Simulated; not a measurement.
## LaPO₄ — ¹⁷O NMR of the central transition

Cell: a computed structure from the Materials Project (it need not be an observed phase), atoms as given.

```cif
data_LaPO4
_symmetry_space_group_name_H-M 'P6_222'
_symmetry_Int_Tables_number 180
_cell_length_a 7.2181
_cell_length_b 7.2181
_cell_length_c 6.4553
_cell_angle_alpha 90.000
_cell_angle_beta 90.000
_cell_angle_gamma 120.000
loop_
_atom_site_label
_atom_site_type_symbol
_atom_site_symmetry_multiplicity
_atom_site_Wyckoff_symbol
_atom_site_fract_x
_atom_site_fract_y
_atom_site_fract_z
La La 3 c 0.0000 0.5000 0.6667
P P 3 d 0.0000 0.5000 0.1667
O O 12 k 0.4475 0.3115 0.9787
```

One atom of each set is listed.

Method: Kohn–Sham DFT, PBE, plane waves and PAW, scalar-relativistic, 420 eV cutoff, Γ-centred 4×4×4 k-points, Fermi–Dirac smearing 0.02 eV.

¹⁷O has I = 5/2 and Q = -25.58 mb (Pyykkö 2018); at 7.05 T its Larmor frequency is ν₀ = 40.7 MHz. Only the quadrupole interaction is simulated: positions count from each site's isotropic chemical shift, and shift anisotropy, dipolar and J coupling are left out.

Task: Give C_Q, η, the quadrupolar product P_Q = |C_Q|(1 + η²/3)^½, the second-order isotropic shift and the breadth of the pattern (static powder) for each O site.

Result: 

```
site                              first shell  C_Q (MHz)     η  P_Q (MHz)  δ_QIS (ppm)  breadth (kHz)
   O  1 P at 1.54 Å; also 2 La at 2.46–2.59 Å      -4.57  0.20       4.60        -76.7           18.9
```

δ_QIS = −(ν_Q²/30ν₀²)[I(I+1) − 3/4](1 + η²/3) × 10⁶ ppm with ν_Q = 3|C_Q|/[2I(2I−1)]; it falls as 1/B₀² in ppm, and the breadth as 1/B₀ in kHz.

At O V_zz points along its bond to P (within 3°).

The largest force is 0.8 eV/Å, so the atoms aren't at the calculated equilibrium and relaxing them would move these values.

The run behind this (18 atoms in its input) took 20 s of wall time on one thread of Intel Xeon 6975P-C (Granite Rapids). The command was `dft run input.yaml --threads 1 --pin off --max-ram 2560MiB --backend cpu --events-out ev --progress --plain --runs-dir out`. The host was shared, and the program was a development build.
